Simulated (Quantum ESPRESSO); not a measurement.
# PbS (Cmcm) in Quantum ESPRESSO: a series of runs

The runs below take PbS through single point, equation of state, with LDA.

Program: Quantum ESPRESSO 7.5. These are calculated values, not measurements. Logs are shortened: lines on timing, memory, paths and dates and some standing lists are left out, and cuts for length are marked.

## Step 1: The crystal as given

Symmetry: Cmcm, No. 63, orthorhombic system. The conventional cell has a = 4.160 Å, b = 11.983 Å, c = 4.279 Å, α = 90.00°, β = 90.00°, γ = 90.00°. Pb (site symmetry m2m) has 5 S at 2.69 to 2.99 Å as nearest neighbours. S (site symmetry m2m) has 5 Pb at 2.69 to 2.99 Å as nearest neighbours.

Measurements of this composition are mostly on another form, of space group No. 225.

## Step 2: Single point, LDA, 25.06 Å³/atom

The input, pw.in:

```
&CONTROL
  calculation = 'scf'
  prefix = 'pwscf'
  outdir = './tmp'
  pseudo_dir = './pseudo'
  tprnfor = .true.
  tstress = .true.
  disk_io = 'nowf'
/
&SYSTEM
  ibrav = 0
  nat = 4
  ntyp = 2
  ecutwfc = 56
  nbnd = 28
  occupations = 'smearing'
  smearing = 'fd'
  degauss = 0.00367493
/
&ELECTRONS
  conv_thr = 8d-10
  electron_maxstep = 120
  mixing_beta = 0.5
/
ATOMIC_SPECIES
Pb   207.2000 Pb.upf
S     32.0600 S.upf
CELL_PARAMETERS angstrom
   2.0374927668   -5.8689911821    0.0000000000
   2.0374927668    5.8689911821    0.0000000000
   0.0000000000    0.0000000000    4.1919633476
ATOMIC_POSITIONS crystal
Pb     0.1305633500    0.8694366500    0.2500000000
Pb     0.8694366500    0.1305633500    0.7500000000
S      0.3547970900    0.6452029100    0.2500000000
S      0.6452029100    0.3547970900    0.7500000000
K_POINTS automatic
7 7 6 0 0 0
```

Potentials or basis: PseudoDojo 0.4.1 SR LDA standard.

Started as:

```
> OMP_NUM_THREADS=1 pw.x -in pw.in > pw.out
```

pw.out:

```text
This program is part of the open-source Quantum ESPRESSO suite
     for quantum simulation of materials; please cite
[... 9 lines left out ...]
     --------------------
     sticks:   dense  smooth     PW     G-vecs:    dense   smooth      PW
     Sum        1519    1519    475                38243    38243    6511

     Using Slab Decomposition

     bravais-lattice index     =            0
     lattice parameter (alat)  =      11.7401  a.u.
     unit-cell volume          =     676.5558 (a.u.)^3
     number of atoms/cell      =            4
     number of atomic types    =            2
     number of electrons       =        40.00
     number of Kohn-Sham states=           28
     kinetic-energy cutoff     =      56.0000  Ry
     charge density cutoff     =     224.0000  Ry
     scf convergence threshold =      8.0E-10
     mixing beta               =       0.5000
     number of iterations used =            8  plain     mixing
     Exchange-correlation= SLA  PW   NOGX NOGC
                           (   1   4   0   0   0   0   0)

     celldm(1)=  11.740118  celldm(2)=   0.000000  celldm(3)=   0.000000
     celldm(4)=   0.000000  celldm(5)=   0.000000  celldm(6)=   0.000000

     crystal axes: (cart. coord. in units of alat)
               a(1) = (   0.327961  -0.944691   0.000000 )
               a(2) = (   0.327961   0.944691   0.000000 )
               a(3) = (   0.000000   0.000000   0.674752 )

     reciprocal axes: (cart. coord. in units 2 pi/alat)
               b(1) = (  1.524571 -0.529273  0.000000 )
               b(2) = (  1.524571  0.529273 -0.000000 )
               b(3) = ( -0.000000  0.000000  1.482027 )

     PseudoPot. # 1 for Pb read from file:
     Pb.upf
     Pseudo is Norm-conserving + core correction, Zval = 14.0
     Generated using ONCVPSP code by D. R. Hamann
     Using radial grid of 1638 points,  6 beta functions with:
                l(1) =   0
                l(2) =   0
                l(3) =   1
                l(4) =   1
                l(5) =   2
                l(6) =   2

     PseudoPot. # 2 for S  read from file:
     S.upf
     Pseudo is Norm-conserving + core correction, Zval =  6.0
     Generated using ONCVPSP code by D. R. Hamann
     Using radial grid of 1132 points,  6 beta functions with:
                l(1) =   0
                l(2) =   0
                l(3) =   1
                l(4) =   1
                l(5) =   2
                l(6) =   2

     atomic species   valence    mass     pseudopotential
     Pb               14.00   207.20000     Pb( 1.00)
     S                 6.00    32.06000     S ( 1.00)

      8 Sym. Ops., with inversion, found ( 4 have fractional translation)

   Cartesian axes

     site n.     atom                  positions (alat units)
         1        Pb     tau(   1) = (   0.3279612   0.6980071   0.1686879  )
         2        Pb     tau(   2) = (   0.3279612  -0.6980071   0.5060637  )
         3        S      tau(   3) = (   0.3279612   0.2743438   0.1686879  )
         4        S      tau(   4) = (   0.3279612  -0.2743438   0.5060637  )

     number of k points=    64  Fermi-Dirac smearing, width (Ry)=  0.0037
                       cart. coord. in units 2pi/alat
        k(    1) = (   0.0000000   0.0000000   0.0000000), wk =   0.0068027
        k(    2) = (   0.0000000   0.0000000   0.2470045), wk =   0.0136054
        k(    3) = (   0.0000000   0.0000000   0.4940090), wk =   0.0136054
        k(    4) = (   0.0000000   0.0000000  -0.7410135), wk =   0.0068027
        k(    5) = (   0.2177958   0.0756105   0.0000000), wk =   0.0272109
        k(    6) = (   0.2177958   0.0756105   0.2470045), wk =   0.0544218
[... 56 lines left out ...]
        k(   63) = (  -0.0000000  -0.4536630   0.4940090), wk =   0.0272109
        k(   64) = (  -0.0000000  -0.4536630  -0.7410135), wk =   0.0136054

     Dense  grid:    38243 G-vectors     FFT dimensions: (  60,  60,  40)

     Initial potential from superposition of free atoms

     starting charge      39.9967, renormalised to      40.0000
     Starting wfcs are   26 randomized atomic wfcs +    2 random wfcs

     Self-consistent Calculation

     iteration #  1     ecut=    56.00 Ry     beta= 0.50
     Davidson diagonalization with overlap
     ethr =  1.00E-02,  avg # of iterations =  4.1

     Threshold (ethr) on eigenvalues was too large:
     Diagonalizing with lowered threshold

     Davidson diagonalization with overlap
     ethr =  5.47E-04,  avg # of iterations =  1.8

     total energy              =    -325.35889035 Ry
     estimated scf accuracy    <       0.21185405 Ry

     iteration #  2     ecut=    56.00 Ry     beta= 0.50
     Davidson diagonalization with overlap
     ethr =  5.30E-04,  avg # of iterations =  2.0

     total energy              =    -325.41603995 Ry
     estimated scf accuracy    <       0.03670981 Ry

     iteration #  3     ecut=    56.00 Ry     beta= 0.50
     Davidson diagonalization with overlap
     ethr =  9.18E-05,  avg # of iterations =  2.8

     total energy              =    -325.42284639 Ry
     estimated scf accuracy    <       0.00226816 Ry

     iteration #  4     ecut=    56.00 Ry     beta= 0.50
     Davidson diagonalization with overlap
     ethr =  5.67E-06,  avg # of iterations =  6.2

     total energy              =    -325.42308750 Ry
     estimated scf accuracy    <       0.00059465 Ry

     iteration #  5     ecut=    56.00 Ry     beta= 0.50
     Davidson diagonalization with overlap
     ethr =  1.49E-06,  avg # of iterations =  2.2
[... 15 lines left out ...]
     total energy              =    -325.42315896 Ry
     estimated scf accuracy    <       0.00000061 Ry

     iteration #  8     ecut=    56.00 Ry     beta= 0.50
     Davidson diagonalization with overlap
     ethr =  1.52E-09,  avg # of iterations =  2.0

     total energy              =    -325.42315906 Ry
     estimated scf accuracy    <          7.4E-09 Ry

     iteration #  9     ecut=    56.00 Ry     beta= 0.50
     Davidson diagonalization with overlap
     ethr =  1.86E-11,  avg # of iterations =  4.0

     total energy              =    -325.42315907 Ry
     estimated scf accuracy    <          6.0E-09 Ry

     iteration # 10     ecut=    56.00 Ry     beta= 0.50
     Davidson diagonalization with overlap
     ethr =  1.49E-11,  avg # of iterations =  2.0

     End of self-consistent calculation

          k = 0.0000 0.0000 0.0000 (  4769 PWs)   bands (ev):

    -8.0651  -7.9061  -7.8933  -7.8748  -7.8434  -7.8305  -7.8233  -7.8192
    -7.8017  -7.7486  -5.0968  -2.9581   1.3577   2.5371   3.7128   5.0825
     5.6971   6.4844   6.6875   7.8064  12.8252  13.0754  13.2593  14.0733
    14.2722  14.2818  14.5886  15.2313

          k = 0.0000 0.0000 0.2470 (  4761 PWs)   bands (ev):

    -8.0422  -7.9090  -7.8932  -7.8611  -7.8459  -7.8451  -7.8346  -7.8041
    -7.7944  -7.7627  -4.9201  -2.9656   0.8702   2.0870   3.8780   5.5688
     5.9191   6.6736   7.1082   7.6226  12.3536  12.4830  12.6945  13.3009
    13.5953  13.6139  14.3986  16.0501

          k = 0.0000 0.0000 0.4940 (  4769 PWs)   bands (ev):

    -7.9916  -7.9206  -7.8804  -7.8686  -7.8685  -7.8349  -7.8249  -7.7938
    -7.7936  -7.7882  -4.4183  -3.1483   0.2619   1.1564   4.4480   5.9916
     6.5046   7.0801   7.5351   7.9384  10.8207  11.0281  11.2693  12.0164
    13.3751  13.5288  15.8280  17.2028

          k = 0.0000 0.0000-0.7410 (  4794 PWs)   bands (ev):

    -7.9469  -7.9469  -7.8786  -7.8786  -7.8499  -7.8499  -7.8123  -7.8123
    -7.7882  -7.7882  -3.7200  -3.7200   0.3907   0.3907   5.2994   5.2994
     7.1041   7.1041   8.2535   8.2535  10.0281  10.0281  10.9814  10.9814
    13.4463  13.4463  18.1076  18.1076

          k = 0.2178 0.0756 0.0000 (  4764 PWs)   bands (ev):
[... 342 lines left out ...]
          k =-0.0000-0.3024 0.2470 (  4786 PWs)   bands (ev):

    -8.0376  -7.9073  -7.8746  -7.8541  -7.8478  -7.8413  -7.8359  -7.8185
    -7.7844  -7.7801  -4.7763  -3.2189   0.4699   2.0969   5.0330   5.6967
     5.8431   6.9095   7.0114   7.7783  10.9629  11.6043  12.7072  12.9272
    13.8449  13.9956  14.7214  15.6086

          k =-0.0000-0.3024 0.4940 (  4789 PWs)   bands (ev):

    -7.9956  -7.9272  -7.8669  -7.8561  -7.8534  -7.8359  -7.8177  -7.8122
    -7.8032  -7.7860  -4.3018  -3.2515  -0.0750   0.9511   5.4829   6.3200
     6.5601   7.2058   7.3791   8.2019  10.0152  11.3522  11.4565  11.8900
    12.3157  13.0272  15.9163  16.9479

          k =-0.0000-0.3024-0.7410 (  4776 PWs)   bands (ev):

    -7.9561  -7.9561  -7.8686  -7.8686  -7.8394  -7.8394  -7.8083  -7.8083
    -7.7981  -7.7981  -3.6732  -3.6732   0.0770   0.0770   6.1918   6.1918
     7.0302   7.0302   8.0240   8.0240  10.2531  10.2531  11.2634  11.2634
    12.1662  12.1662  17.5544  17.5545

          k = 1.3068-0.0000 0.0000 (  4792 PWs)   bands (ev):

    -8.0352  -7.8947  -7.8708  -7.8574  -7.8522  -7.8384  -7.8333  -7.8239
    -7.7935  -7.7785  -4.6901  -3.4221   0.3610   2.4446   5.5311   5.6144
     6.3050   6.4075   7.1719   7.7862   9.2978  12.1676  12.6369  12.9105
    13.5842  14.4435  14.4474  16.0471

          k = 1.3068-0.0000 0.2470 (  4808 PWs)   bands (ev):

    -8.0240  -7.9013  -7.8633  -7.8595  -7.8483  -7.8409  -7.8287  -7.8244
    -7.8009  -7.7820  -4.5261  -3.3480   0.1727   1.9482   4.8974   6.1933
     6.4384   6.5579   7.7694   7.8299   9.5074  10.8076  12.5294  12.5456
    13.3843  14.2730  15.4657  16.0109

          k = 1.3068-0.0000 0.4940 (  4787 PWs)   bands (ev):

    -7.9985  -7.9318  -7.8748  -7.8547  -7.8424  -7.8248  -7.8243  -7.8165
    -7.8046  -7.7910  -4.0811  -3.2721  -0.1508   0.9094   4.9977   6.3951
     6.6684   7.1547   7.5895   7.9878   9.7249  10.4508  11.5289  11.8631
    13.5487  13.5680  15.2245  16.5173

          k = 1.3068-0.0000-0.7410 (  4786 PWs)   bands (ev):

    -7.9678  -7.9678  -7.8725  -7.8725  -7.8309  -7.8309  -7.8105  -7.8105
    -7.7974  -7.7974  -3.5409  -3.5409   0.0469   0.0469   5.7756   5.7756
     6.9831   6.9831   7.8615   7.8615   9.8236   9.8236  12.1951  12.1951
    12.7054  12.7054  15.5223  15.5223

          k =-0.0000-0.4537 0.0000 (  4800 PWs)   bands (ev):

    -8.0522  -7.8959  -7.8743  -7.8506  -7.8498  -7.8456  -7.8419  -7.8078
    -7.7987  -7.7726  -4.8358  -3.4546   0.6947   2.7748   5.3708   5.4098
     6.0586   6.2802   6.8569   7.8490   9.5406  12.8085  12.8655  13.4438
    13.9135  14.7347  15.1785  15.6520

          k =-0.0000-0.4537 0.2470 (  4811 PWs)   bands (ev):

    -8.0355  -7.9010  -7.8666  -7.8512  -7.8470  -7.8438  -7.8339  -7.8165
    -7.8038  -7.7765  -4.6724  -3.3856   0.3315   2.0599   5.6060   5.6804
     6.1540   7.0061   7.1046   7.8256   9.6979  11.2187  12.9010  13.0572
    13.9370  14.0337  14.8914  15.7657

          k =-0.0000-0.4537 0.4940 (  4790 PWs)   bands (ev):

    -7.9982  -7.9270  -7.8606  -7.8487  -7.8455  -7.8353  -7.8208  -7.8149
    -7.8093  -7.7881  -4.2199  -3.3300  -0.2162   0.8351   6.2421   6.2666
     6.6755   7.2495   7.6047   8.3372   9.6134  10.2105  11.5933  12.1839
    12.4795  12.8838  16.0823  16.6135

          k =-0.0000-0.4537-0.7410 (  4764 PWs)   bands (ev):

    -7.9602  -7.9602  -7.8615  -7.8615  -7.8362  -7.8362  -7.8051  -7.8051
    -7.8044  -7.8044  -3.6455  -3.6455  -0.0796  -0.0796   6.8670   6.8670
     6.9915   6.9915   7.8375   7.8375  10.1202  10.1202  11.4314  11.4314
    11.7356  11.7356  16.9683  16.9684

     the Fermi energy is     8.8429 ev

!    total energy              =    -325.42315907 Ry
     estimated scf accuracy    <          2.4E-10 Ry
     smearing contrib. (-TS)   =      -0.00000013 Ry
     internal energy E=F+TS    =    -325.42315894 Ry

     The total energy is F=E-TS. E is the sum of the following terms:
     one-electron contribution =     -71.18150543 Ry
     hartree contribution      =      60.97911083 Ry
     xc contribution           =     -91.68705727 Ry
     ewald contribution        =    -223.53370706 Ry

     convergence has been achieved in  10 iterations

     Forces acting on atoms (cartesian axes, Ry/au):

     atom    1 type  1   force =    -0.00000000    0.01194458    0.00000000
     atom    2 type  1   force =    -0.00000000   -0.01194458    0.00000000
     atom    3 type  2   force =     0.00000000   -0.00906704   -0.00000000
     atom    4 type  2   force =    -0.00000000    0.00906704   -0.00000000

     Total force =     0.021208     Total SCF correction =     0.000100

     Computing stress (Cartesian axis) and pressure

          total   stress  (Ry/bohr**3)                   (kbar)     P=       -0.39
  -0.00001011  -0.00000000   0.00000000           -1.49       -0.00        0.00
   0.00000000   0.00003178   0.00000000            0.00        4.67        0.00
   0.00000000   0.00000000  -0.00002960            0.00        0.00       -4.35

=------------------------------------------------------------------------------=
   JOB DONE.
=------------------------------------------------------------------------------=
```

It took 3.2 min on 1 thread of Arm Neoverse V1, shared host; peak memory 0.2 GiB.

Results:

| Item | Value |
| --- | --- |
| Free energy | -4427.6076 eV |
| Pressure | 0.0 GPa |
| Largest force | 0.307 eV/Å |
| Band gap on the k mesh | 0.96 eV, indirect (least direct gap 1.28 eV) |

Caveat: spin-orbit coupling is left out, which as a rule narrows the gap of such compounds by several tenths of an eV; an odd mesh through Γ misses points on the zone boundary, where band edges often lie.

## Step 3: Single point, LDA, 25.60 Å³/atom

pw.in: that of step 2 with these lines changed.

```diff
@@ -28,5 +28,5 @@
 CELL_PARAMETERS angstrom
-   2.0374927668   -5.8689911821    0.0000000000
-   2.0374927668    5.8689911821    0.0000000000
-   0.0000000000    0.0000000000    4.1919633476
+   2.0518417802   -5.9103234677    0.0000000000
+   2.0518417802    5.9103234677    0.0000000000
+   0.0000000000    0.0000000000    4.2214851889
 ATOMIC_POSITIONS crystal
```

Potentials or basis: PseudoDojo 0.4.1 SR LDA standard.

Started as:

```
> OMP_NUM_THREADS=1 pw.x -in pw.in > pw.out
```

Run time: 3.1 min. Hardware: 1 thread of Arm Neoverse V1, shared host; peak memory 0.2 GiB.

The run converged. Its results:

- Free energy: -4427.5986 eV
- Pressure: -1.3 GPa
- Largest force: 0.164 eV/Å
- Band gap on the k mesh: 1.01 eV, indirect (least direct gap 1.30 eV)

Caveat: spin-orbit coupling is left out, which as a rule narrows the gap of such compounds by several tenths of an eV; an odd mesh through Γ misses points on the zone boundary, where band edges often lie.

## Step 4: Single point, LDA, 26.13 Å³/atom

pw.in: that of step 3 with these lines changed.

```diff
@@ -28,5 +28,5 @@
 CELL_PARAMETERS angstrom
-   2.0518417802   -5.9103234677    0.0000000000
-   2.0518417802    5.9103234677    0.0000000000
-   0.0000000000    0.0000000000    4.2214851889
+   2.0659928603   -5.9510856073    0.0000000000
+   2.0659928603    5.9510856073    0.0000000000
+   0.0000000000    0.0000000000    4.2505997999
 ATOMIC_POSITIONS crystal
```

Started as:

```
> OMP_NUM_THREADS=1 pw.x -in pw.in > pw.out
```

It took 3.1 min on 1 thread of Arm Neoverse V1, shared host; peak memory 0.21 GiB.

Results (log left out):

- Free energy: -4427.5737 eV
- Pressure: -2.4 GPa
- Largest force: 0.055 eV/Å
- Band gap on the k mesh: 1.06 eV, indirect (least direct gap 1.29 eV)

Caveat: spin-orbit coupling is left out, which as a rule narrows the gap of such compounds by several tenths of an eV; an odd mesh through Γ misses points on the zone boundary, where band edges often lie.

## Step 5: Single point, LDA, 26.66 Å³/atom

pw.in: that of step 4 with these lines changed.

```diff
@@ -28,5 +28,5 @@
 CELL_PARAMETERS angstrom
-   2.0659928603   -5.9510856073    0.0000000000
-   2.0659928603    5.9510856073    0.0000000000
-   0.0000000000    0.0000000000    4.2505997999
+   2.0799526950   -5.9912968650    0.0000000000
+   2.0799526950    5.9912968650    0.0000000000
+   0.0000000000    0.0000000000    4.2793209400
 ATOMIC_POSITIONS crystal
```

Started as:

```
> OMP_NUM_THREADS=1 pw.x -in pw.in > pw.out
```

It took 3.5 min on 1 thread of Arm Neoverse V1, shared host; peak memory 0.21 GiB.

Results (log left out):

- Free energy: -4427.5346 eV
- Pressure: -3.4 GPa
- Largest force: 0.092 eV/Å
- Band gap on the k mesh: 1.10 eV, indirect (least direct gap 1.28 eV)

Caveat: spin-orbit coupling is left out, which as a rule narrows the gap of such compounds by several tenths of an eV; an odd mesh through Γ misses points on the zone boundary, where band edges often lie.

## Step 6: Single point, LDA, 27.20 Å³/atom

pw.in: that of step 5 with these lines changed.

```diff
@@ -28,5 +28,5 @@
 CELL_PARAMETERS angstrom
-   2.0799526950   -5.9912968650    0.0000000000
-   2.0799526950    5.9912968650    0.0000000000
-   0.0000000000    0.0000000000    4.2793209400
+   2.0937276176   -6.0309754840    0.0000000000
+   2.0937276176    6.0309754840    0.0000000000
+   0.0000000000    0.0000000000    4.3076616397
 ATOMIC_POSITIONS crystal
```

Potentials or basis: PseudoDojo 0.4.1 SR LDA standard.

Started as:

```
> OMP_NUM_THREADS=1 pw.x -in pw.in > pw.out
```

Wall time 3.4 min (1 thread of Arm Neoverse V1, shared host); peak memory 0.21 GiB.

The run converged. Its results:

```
Free energy            : -4427.4829 eV
Pressure               : -4.3 GPa
Largest force          : 0.207 eV/Å
Band gap on the k mesh : 1.14 eV, indirect (least direct gap 1.28 eV)
```

Caveat: spin-orbit coupling is left out, which as a rule narrows the gap of such compounds by several tenths of an eV; an odd mesh through Γ misses points on the zone boundary, where band edges often lie.

## Step 7: Single point, LDA, 27.73 Å³/atom

pw.in: that of step 6 with these lines changed.

```diff
@@ -28,5 +28,5 @@
 CELL_PARAMETERS angstrom
-   2.0937276176   -6.0309754840    0.0000000000
-   2.0937276176    6.0309754840    0.0000000000
-   0.0000000000    0.0000000000    4.3076616397
+   2.1073236324   -6.0701387599    0.0000000000
+   2.1073236324    6.0701387599    0.0000000000
+   0.0000000000    0.0000000000    4.3356342523
 ATOMIC_POSITIONS crystal
```

Started as:

```
> OMP_NUM_THREADS=1 pw.x -in pw.in > pw.out
```

It took 3.6 min on 1 thread of Arm Neoverse V1, shared host; peak memory 0.22 GiB.

The run converged. Its results:

- Free energy: -4427.4199 eV
- Pressure: -5.1 GPa
- Largest force: 0.315 eV/Å
- Band gap on the k mesh: 1.16 eV, indirect (least direct gap 1.27 eV)

Caveat: spin-orbit coupling is left out, which as a rule narrows the gap of such compounds by several tenths of an eV; an odd mesh through Γ misses points on the zone boundary, where band edges often lie.

## Step 8: Single point, LDA, 28.26 Å³/atom

pw.in: that of step 7 with these lines changed.

```diff
@@ -28,5 +28,5 @@
 CELL_PARAMETERS angstrom
-   2.1073236324   -6.0701387599    0.0000000000
-   2.1073236324    6.0701387599    0.0000000000
-   0.0000000000    0.0000000000    4.3356342523
+   2.1207464379   -6.1088031065    0.0000000000
+   2.1207464379    6.1088031065    0.0000000000
+   0.0000000000    0.0000000000    4.3632505017
 ATOMIC_POSITIONS crystal
```

Started as:

```
> OMP_NUM_THREADS=1 pw.x -in pw.in > pw.out
```

It took 3.6 min on 1 thread of Arm Neoverse V1, shared host; peak memory 0.22 GiB.

It converged, with:

| Quantity | Value |
| --- | --- |
| Free energy | -4427.3469 eV |
| Pressure | -5.8 GPa |
| Largest force | 0.415 eV/Å |
| Band gap on the k mesh | 1.18 eV, indirect (least direct gap 1.26 eV) |

Caveat: spin-orbit coupling is left out, which as a rule narrows the gap of such compounds by several tenths of an eV; an odd mesh through Γ misses points on the zone boundary, where band edges often lie.

## Step 9: Equation of state, LDA

Potentials or basis: PseudoDojo 0.4.1 SR LDA standard.

No new run: the results of the series are fitted here.

What came out:

```yaml
Equilibrium_volume: "25.05 Å³/atom (rough: see the caveat)"
Bulk_modulus_at_fixed_shape_and_positions: 63 GPa (rough)
```

Energy against volume, from the lowest point:
```csv
volume (Å³/atom),energy (meV/atom)
25.064,0.00
25.597,2.26
26.130,8.49
26.664,18.26
27.197,31.19
27.730,46.94
28.263,65.19
```

Caveat: the minimum lies near or beyond the end of the volumes run; the cell was scaled at fixed shape and fractional positions, which overstates the stiffness of a crystal with free parameters, most of all of layers and chains. The run has no spin-orbit coupling, so splittings on Pb are missing.
